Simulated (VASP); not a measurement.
Here is a VASP 6.6.1 calculation.

INCAR

```
PREC     = Accurate       # precision mode
ENCUT    = 520            # plane-wave cutoff, eV
EDIFF    = 1E-7           # SCF threshold, eV
ISMEAR   = 1              # smearing method
SIGMA    = 0.1            # smearing width, eV
LREAL    = F              # projectors in reciprocal space
LASPH    = T              # aspherical terms in the spheres
NELM     = 100            # most SCF steps
ALGO     = Normal         # electronic algorithm
ISIF     = 2              # what is computed and relaxed
LWAVE    = F              # write WAVECAR
LCHARG   = F              # write CHGCAR
GGA      = PS             # functional
NBANDS   = 16             # bands
```

Contents of KPOINTS:

```
Automatic mesh
0
Gamma
  3 3 3
  0.5 0.5 0.5
```

POSCAR

```
AgBr
1.0
    3.6040670000      0.0000000000      0.0000000000
    0.0000000000      3.6040670000      0.0000000000
    0.0000000000      0.0000000000      3.6040670000
Ag Br
1 1
Direct
    0.0000000000      0.0000000000      0.0000000000
    0.5000000000      0.5000000000      0.5000000000
```

Potentials or basis: VASP PAW PBE potentials, release 64 (Ag, Br).

Run with:

```sh
$ cat potpaw_PBE.64/Ag/POTCAR potpaw_PBE.64/Br/POTCAR > POTCAR
$ mpirun -np 1 vasp_std > vasp.out
```

(1) What does it give for the band gap on the k mesh?

(2) What does it give for the pressure?

Results:

(1) 2.16 eV, indirect (least direct gap 2.48 eV).

(2) -4.7 GPa.

Caveat: the k mesh is coarse (spacing up to 0.58 Å⁻¹), so the values aren't converged; the PAW data sets were made with another functional, which shifts forces and pressure a little.

Timing: the PBEsol single point behind this (2 atoms in its input) needed 5.3 s (wall time) on one MPI rank of Intel Xeon Platinum 8259CL (Skylake/Cascade Lake). The host was shared with other jobs.
